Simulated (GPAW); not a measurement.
Wanted: an ASE script for a GPAW 26.7.0 run.

```yaml
Task: single point
Functional: PBE
Potentials_or_basis: GPAW PAW data sets (gpaw-data 1.2.1)
Cutoff: 600 eV
Basis: pw
k_mesh: 9 × 9 × 9
Occupations: gaussian, width 0.027 eV
Spin: collinear spin, ferromagnetic start
Starting_moments: "[1.0, 1.0] μB"
Maxiter: 150
```

The structure of TiNi lies in POSCAR:

```
TiNi
1.0
    2.9880661300      0.0000000000      0.0000000000
    0.0000000000      2.9880661300      0.0000000000
    0.0000000000      0.0000000000      2.9880661300
Ni Ti
1 1
Direct
    0.0000000000      0.0000000000      0.0000000000
    0.5000000000      0.5000000000      0.5000000000
```

The cell comes from a database or a generator and needn't be the stable form of this composition.

The input as run:

run.py

```python
from ase.dft.bandgap import bandgap
from ase.io import read, write
from ase.units import GPa
from gpaw import GPAW, PW

atoms = read('POSCAR')
atoms.set_initial_magnetic_moments([1.0, 1.0])

calc = GPAW(mode=PW(600),
            xc='PBE',
            kpts={'size': (9, 9, 9), 'gamma': True},
            occupations={'name': 'methfessel-paxton', 'order': 0, 'width': 0.027000000000000003},
            nbands=27,
            convergence={'density': 1e-05, 'energy': 1e-05},
            maxiter=150,
            txt='gpaw.txt')
atoms.calc = calc
energy = atoms.get_potential_energy()
forces = atoms.get_forces()
stress = atoms.get_stress()
calc.write('gs.gpw')
write('result.traj', atoms)
print(f'Energy: {energy:.6f} eV')
print('Forces (eV/A):')
print(forces.round(4))
print('Stress (GPa):', (stress / GPa).round(3))
print('Moments:', calc.get_magnetic_moments().round(3))
print('Fermi level:', round(calc.get_fermi_level(), 4), 'eV')
print(f'Gap: {bandgap(calc)[0]:.4f} eV, direct: {bandgap(calc, direct=True)[0]:.4f} eV')
```

Potentials or basis: GPAW PAW data sets (gpaw-data 1.2.1), pw.

Command:

```bash
$ OMP_NUM_THREADS=1 python run.py
```

It gave:

- Pressure: 4.1 GPa
- Band gap on the k mesh: none (metal or under the smearing width)
- Net moment: 0.34 μB per cell
- Site moments: Ni +0.14; Ti +0.13 μB

Caveat: the stock nickel data set gives pressures a few GPa off other programs.

Wall time 53 s on 1 thread of Arm Neoverse V1, with other jobs on the host, peak memory 0.17 GiB.
